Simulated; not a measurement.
Runs of the program on SiO2. It takes space group R32 (No. 155, trigonal). The conventional cell has a = 7.951 Å, b = 7.951 Å, c = 7.850 Å, α = 90.00°, β = 90.00°, γ = 120.00°. Si (site symmetry 2) has 4 O at 1.61 to 1.62 Å as nearest neighbours. O (site symmetry 2) is surrounded by 2 Si at 1.61 Å. O (site symmetry 2) is surrounded by 2 Si at 1.62 Å. The cell comes from a database or a generator and needn't be the stable form of this composition.

```tsv
task	level	cell	k mesh	cutoff (eV)	gap on the mesh (eV)	pressure (GPa)	relaxed volume (Å³/atom)	largest force (eV/Å)
single point	PBE	as given	5 × 5 × 5	350	5.70	4.0	-	0.41
single point	PBE	as given	4 × 4 × 4	420	5.73	4.1	-	(b)
relaxation of cell and atoms	RPBE	relaxed	5 × 5 × 5	420	5.56	0.0	16.67	-
relaxation of cell and atoms	r2SCAN+D3(BJ)	relaxed	5 × 5 × 5	500	6.37	0.0	(a)	0.01
```

Alike in all rows: potentials or basis built-in PAW; no spin polarisation; smearing fermi-dirac 0.05 eV.

Estimate the missing entries.

(a) 15.77; (b) 0.42.

Caveats: odd divisions of the mesh miss points on the zone boundary, where band edges often lie, so the gap on the mesh can be too wide (some runs); the plane-wave basis is chosen anew once the cell has moved, so the energies of steps on either side of that aren't comparable (some runs); the PAW data sets come from PBE, with cores solved anew for the run's functional, which leaves a small shift of forces and pressure (some runs); the pressure holds a Pulay correction of +5.1 GPa for the finite cutoff (some runs); the cutoff lies under the one recommended for these potentials (some runs); the dispersion damping was fitted for another functional or another form of the correction (some runs).

A k mesh can miss the band edges.

Wall time of the runs with 9 atoms in the input: PBE single point (2 runs), 1.5 to 1.8 s each; RPBE cell relaxation, 19 s; r2SCAN+D3(BJ) cell relaxation, 24 s. They ran on 4 threads of Arm Neoverse V2. Launch command: `dft run input.yaml --threads 4 --pin off --max-ram 11264MiB --backend cpu --events-out ev --progress --plain --runs-dir out`. This isn't a like-for-like benchmark. The hosts were shared, and the program was a development build.
